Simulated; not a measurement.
Run, TiCo3

input.yaml

```yaml
crystal:
  lattice:
    - [3.602747, 0.0, 0.0]
    - [0.0, 3.602747, 0.0]
    - [0.0, 0.0, 3.602747]
  atoms:
    - { symbol: Co, position: [0.0, 0.5, 0.5] }
    - { symbol: Co, position: [0.5, 0.0, 0.5] }
    - { symbol: Co, position: [0.5, 0.5, 0.0] }
    - { symbol: Ti, position: [0.0, 0.0, 0.0] }
  symmetry: { tolerance: 0.0003 }
kpoints:
  mp_grid: { grid: [9, 9, 9], shift: [0, 0, 0] }
  band_path:
    path:
      - [0.0, 0.0, 0.0]
      - [0.0, 0.5, 0.0]
      - [0.5, 0.5, 0.0]
      - [0.0, 0.0, 0.0]
      - [0.5, 0.5, 0.5]
      - [0.0, 0.5, 0.0]
      - [0.5, 0.5, 0.5]
      - [0.5, 0.5, 0.0]
    npoints: 8
magnetization:
  spin_polarized: false
scf:
  occupations: { method: fermi_dirac }
  lower_state_search: "off"
  max_iter: 200
hamiltonian:
  pseudopotentials: { kind: paw }
  xc: pbe
basis:
  ecutwfc: 420
  fft_grid_basis: typed
output:
  forces: true
  stress: true
  eigenvalues: true
  bader: true
  populations: true
  elf: true
  write_potential: true
  volumetric_format: npy
  dos:
    e_range: [-12, 8]
    de: 0.05
    projected: { site_lists: { Co: [Co], Ti: [Ti] } }
checkpoint:
  read: saved_state
```

The saved state is an earlier solution for the same cell, perhaps on another mesh. 

Excerpt of what it printed:

```
SCF iter   1: F=—  Δρ=5.94e-3  dr2=1.24e-2
SCF iter   2: F=—  Δρ=1.46e-3  dr2=1.14e-3
SCF iter   3: F=—  Δρ=5.17e-4  dr2=1.60e-4
SCF iter   4: F=—  Δρ=1.93e-4  dr2=8.32e-6
SCF iter   5: F=—  Δρ=5.29e-5  dr2=9.70e-7
SCF iter   6: F=—  Δρ=2.17e-5  dr2=1.67e-7
SCF iter   7: F=-17879.1931 eV  Δρ=3.91e-6  dr2=2.76e-9
Free energy (F): -17879.1931 eV
Harris-Foulkes:  -17879.1931 eV  (|F-HF|=4.66e-10)
Internal energy: -17879.0031 eV  (E = F + TS)
E sigma→0 (E₀):  -17879.0981 eV
Entropy (-TS):   -0.1901 eV (-47.515 meV/atom)
Fermi energy:    17.7171 eV
--- Stress (GPa, compression-positive) ---
       -4.2701       0.0000       0.0000
        0.0000      -4.2701       0.0000
        0.0000       0.0000      -4.2701
  P = ⅓ Tr σ = -4.2701 GPa (-42.701 kbar)
--- Bader charges: 4 sites ---
  site symbol  charge [e]  shift [e]
     0     Co     -0.4343     0.0014
     1     Co     -0.4343     0.0014
     2     Co     -0.4343     0.0014
     3     Ti      1.3030     0.0043
```

Origin: a database entry at a rescaled volume. Caveats: no spin polarisation, so a magnetic state may lie lower.

The run behind this (4 atoms in its input) took 19 s of wall time on one thread (processor not recorded). The program was a development build.
